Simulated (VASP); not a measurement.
# Settings for In: spin susceptibility from a Zeeman field

In, I4/mmm (no. 139), 1 atom in the cell. PBE, Zeeman field on the spins; PAW potentials In_d (PBE set). VASP 6.6.1.

Wanted: spin response within 6 %; stoner enhancement within 4 %.

POSCAR:
```
In
1.0
   -1.6254700000      1.6254700000      2.4737000000
    1.6254700000     -1.6254700000      2.4737000000
    1.6254700000      1.6254700000     -2.4737000000
In
1
Direct
    0.0000000000      0.0000000000      0.0000000000
```

The series start from Electronic algorithm: Normal; Cutoff (eV): 430; Field BEXT (eV): 0.01; SCF threshold (eV): 1e-7; Smearing: MP 0.1; k-point spacing (1/Å): 0.13. Each series keeps the choices made before it, and each single choice may use up half of a tolerance. Times cover all steps of a run.

## Electronic algorithm

| Electronic algorithm | Spin response (muB per atom per eV) | Stoner enhancement |
|---|---|---|
| Normal | 0.66 | 1.294 |
| Fast | 0.66 | 1.294 |

Chosen: Normal.

## Cutoff (eV)

| Cutoff (eV) | Spin response (muB per atom per eV) | Stoner enhancement |
|---|---|---|
| 300 | 0.66 | 1.294 |
| 360 | 0.6595 | 1.293 |
| 430 | 0.66 | 1.294 |
| 520 | 0.66 | 1.294 |
| 600 (reference) | 0.66 | 1.294 |

Chosen: 300, the loosest value from which every tighter one stays within half of the tolerance.

## Field BEXT (eV)

| Field BEXT (eV) | Spin response (muB per atom per eV) | Stoner enhancement | Time (s) |
|---|---|---|---|
| 0.05 | 0.6284 | 1.264 | 690 |
| 0.02 | 0.655 | 1.289 | 675 |
| 0.01 | 0.66 | 1.294 | 666 |
| 0.005 (reference) | 0.66 | 1.294 | 673 |

Chosen: 0.02.

The looser choice saves no time here (675 s against 673 s for 0.005).

Also changed on the way: BEXT (eV): from 0.01 to 0.02.

## All choices together

| Input | Spin response (muB per atom per eV) | Stoner enhancement |
|---|---|---|
| mesh and threshold of an ordinary ground state (naive) | 0.5045 | 1.237 |
| chosen settings | 0.655 | 1.289 |
| reference settings throughout | 0.66 | 1.294 |

The chosen settings stay within the tolerance of the reference run, but the reference itself isn't shown to be converged in: SCF threshold (eV), Smearing, k-point spacing (1/Å).

The naive input against the chosen one: 8 × 8 × 10 k points instead of 18 × 18 × 22; PREC left to the program instead of Accurate; ENCUT left to the program instead of 300; EDIFF 0.0001 instead of 1e-7; SIGMA 0.2 instead of 0.1; BEXT 0.01 instead of 0.02.

## The input

INCAR.step1:
```
PREC     = Accurate       # precision mode
ENCUT    = 300            # plane-wave cutoff, eV
EDIFF    = 1E-7           # SCF threshold, eV
NELM     = 200            # most SCF steps
ALGO     = Normal         # electronic algorithm
ISMEAR   = 1              # smearing method
SIGMA    = 0.1            # smearing width, eV
LREAL    = F              # projectors in reciprocal space
LASPH    = T              # aspherical terms in the spheres
LMAXMIX  = 4              # l up to which the mixer works
LORBIT   = 11             # projections on sites
LWAVE    = F              # write WAVECAR
LCHARG   = T              # write CHGCAR
GGA      = PE             # functional
ISPIN    = 2              # spin polarisation
MAGMOM   = 1*0            # initial moments
NBANDS   = 14             # bands
```

INCAR.step2, as INCAR.step1 but for:
```
- LCHARG = T
+ LCHARG = F
+ BEXT = -0.02
+ ICHARG = 11
```

INCAR.step3, as INCAR.step2 but for:
```
- BEXT = -0.02
+ BEXT = 0.02
```

INCAR.step4, as INCAR.step3 but for:
```
- BEXT = 0.02
- ICHARG = 11
+ BEXT = -0.02
+ ICHARG = 1
```

INCAR.step5, as INCAR.step4 but for:
```
- BEXT = -0.02
+ BEXT = 0.02
```

KPOINTS:
```
Automatic mesh
0
Gamma
  18 18 22
  0 0 0
```

Commands (each step's output is kept before the next begins):
```
cat potpaw_PBE.64/In_d/POTCAR > POTCAR
cp INCAR.step1 INCAR
mpirun -np 4 vasp_std > vasp.out
cp INCAR.step2 INCAR
mpirun -np 4 vasp_std > vasp.out
cp INCAR.step3 INCAR
mpirun -np 4 vasp_std > vasp.out
cp INCAR.step4 INCAR
mpirun -np 4 vasp_std > vasp.out
cp INCAR.step5 INCAR
mpirun -np 4 vasp_std > vasp.out
```

The chosen input took VASP 6.6.1 675 s on 4 cores (Intel Xeon Platinum 8259CL @ 2.50GHz (Skylake/Cascade Lake)), a shared host.
